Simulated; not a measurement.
(100) slab cut from the bulk of AlGaP2, 15 Å of vacuum:

```yaml
crystal:
  lattice:
    - [3.89608, 0.00000, 0.00000]
    - [0.00000, 5.50200, 0.00000]
    - [0.00000, 0.00000, 24.74019]
  atoms:
    - { symbol: Al, position: [0.50000, 0.50000, 0.30315] }
    - { symbol: P, position: [0.00000, 0.25116, 0.30315] }
    - { symbol: Ga, position: [0.00000, 0.00000, 0.38189] }
    - { symbol: P, position: [0.50000, 0.74884, 0.38189] }
    - { symbol: Al, position: [0.50000, 0.50000, 0.46063] }
    - { symbol: P, position: [0.00000, 0.25116, 0.46063] }
    - { symbol: Ga, position: [0.00000, 0.00000, 0.53937] }
    - { symbol: P, position: [0.50000, 0.74884, 0.53937] }
    - { symbol: Al, position: [0.50000, 0.50000, 0.61811] }
    - { symbol: P, position: [0.00000, 0.25116, 0.61811] }
    - { symbol: Ga, position: [0.00000, 0.00000, 0.69685] }
    - { symbol: P, position: [0.50000, 0.74884, 0.69685] }
```

The calculation used an electronic-structure code, DFT PBE, scalar-relativistic, plane waves, PAW. Cutoff 420 eV; k points 7×5×1 on the computed 12-atom cell (Γ-centred); Gaussian smearing, width 0.05 eV; no spin polarisation. The cell repeats along c with a dipole correction in the vacuum.

This base run converges in 9 iterations with a largest force of 1.995 eV/Å.

One setting at a time is then changed, some of them on purpose to poor values; changes count from the base run, energies are extrapolated to zero smearing, γ keeps the base's bulk energy, atoms stay where they are, and risky runs are capped at 50 to 100 iterations.

(1) What happens with cutoff 300 eV?

(2) What happens with field of 4.0 V/Å along c?

(3) What happens with cutoff 120 eV?

(4) What happens with field of 1.5 V/Å along c?

(5) What happens with the slab thickened to 20 atoms (same faces, atoms at the bulk's places)?

In some of the runs (cutoff 300, field 4.0, cutoff 120, field 1.5) charge leaks into the vacuum, so their work functions can be off.

## Answers

(1) It converges in 9 iterations; ΔE (meV/atom) +56.4, largest force (eV/Å) 1.996, largest change of a force (eV/Å) 0.006.

(2) It converges in 22 iterations; ΔE (meV/atom) -958.9, largest force (eV/Å) 1.496, largest change of a force (eV/Å) 1.273. The vacuum level falls under the Fermi level and electrons spill into the vacuum, so these numbers aren't the slab's own response.

(3) It converges in 13 iterations; ΔE (meV/atom) +24034.6, largest force (eV/Å) 3.398, largest change of a force (eV/Å) 1.892.

(4) It converges in 16 iterations; ΔE (meV/atom) -128.4, largest force (eV/Å) 1.872, largest change of a force (eV/Å) 0.359.

(5) It converges in 10 iterations; ΔE (meV/atom) -118.1, Δγ (J/m²) +0.008, largest force (eV/Å) 2.022.

Cost: 8 runs of about 14 core-minutes in all, on Intel Xeon Processor @ 2.50GHz (Skylake/Cascade Lake) (shared hosts).